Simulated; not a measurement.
Level of theory: DFT PBE, scalar-relativistic, plane waves, PAW. Settings: cutoff 420 eV, Γ-centred meshes spaced at most about 0.3 Å⁻¹, and about 0.25 Å⁻¹ or finer for metals (2π included), Gaussian smearing. No spin polarisation in the final relaxations.

Temperature and zero-point effects are left out. Lower structures may exist.

Question: Which of these relaxed structures of Nb₂C is the lowest in energy?
1.

```
CELL_PARAMETERS angstrom
10.96485 0.00000 0.00000
0.00000 3.09995 0.00000
0.00000 0.00000 4.98855
ATOMIC_POSITIONS crystal
Nb 0.29613 0.75000 0.73690
Nb 0.70387 0.25000 0.26310
Nb 0.54518 0.25000 0.75462
Nb 0.79613 0.75000 0.76310
Nb 0.04518 0.25000 0.74538
Nb 0.45482 0.75000 0.24538
Nb 0.95482 0.75000 0.25462
Nb 0.20387 0.25000 0.23690
C 0.37517 0.25000 0.99173
C 0.62483 0.75000 0.00827
C 0.87517 0.25000 0.50827
C 0.12483 0.75000 0.49173
```

2.

```
CELL_PARAMETERS angstrom
3.83920 0.00000 0.00000
0.00000 3.83920 0.00000
0.00000 0.00000 2.86486
ATOMIC_POSITIONS crystal
Nb 0.50000 0.00000 0.00000
Nb 0.00000 0.50000 0.00000
C 0.50000 0.50000 0.50000
```

3.

```
CELL_PARAMETERS angstrom
3.08853 0.00000 0.00000
0.00000 3.27560 0.00000
0.00000 0.00000 8.22038
ATOMIC_POSITIONS crystal
Nb 0.00000 0.00000 0.27608
Nb 0.00000 0.00000 0.72392
Nb 0.00000 0.50000 0.00000
Nb 0.50000 0.50000 0.50000
C 0.50000 0.50000 0.21265
C 0.50000 0.50000 0.78735
```

Answer: 1. It has space group Pnma (No. 62); the next, 3, with space group Pmmm (No. 47), lies 0.32 eV/atom higher. Counting C atoms around Nb (those within 1.25 times the shortest such distance or 1.15 times the sum of covalent radii; a slash parts the counts of unlike sites), the lowest has Nb 3 and the next has Nb 2/4.

The Pnma cell at 14.1 Å³/atom was relaxed from a Materials Project cell. Cells relaxed within their symmetry can be saddle points. The Pmmm cell of Nb2C came from shaking the P4/mmm one. The part of the Crystallography Open Database at hand lists Nb2C in space group No. 51, which no cell shown has. Some types were kept out of the candidates beforehand, so the set may lack a known form.

Cost: 3 of the runs behind this (PBE cell relaxation; inputs of 3 to 12 atoms) needed 39 s to 9 min of wall time each, on one thread of Arm Neoverse V2. Launch command: `dft run input.yaml --threads 1 --pin off --max-ram 2560MiB --backend cpu --events-out ev --progress --plain --runs-dir out`. The hosts were shared, so the times are rough. The program was a development build.
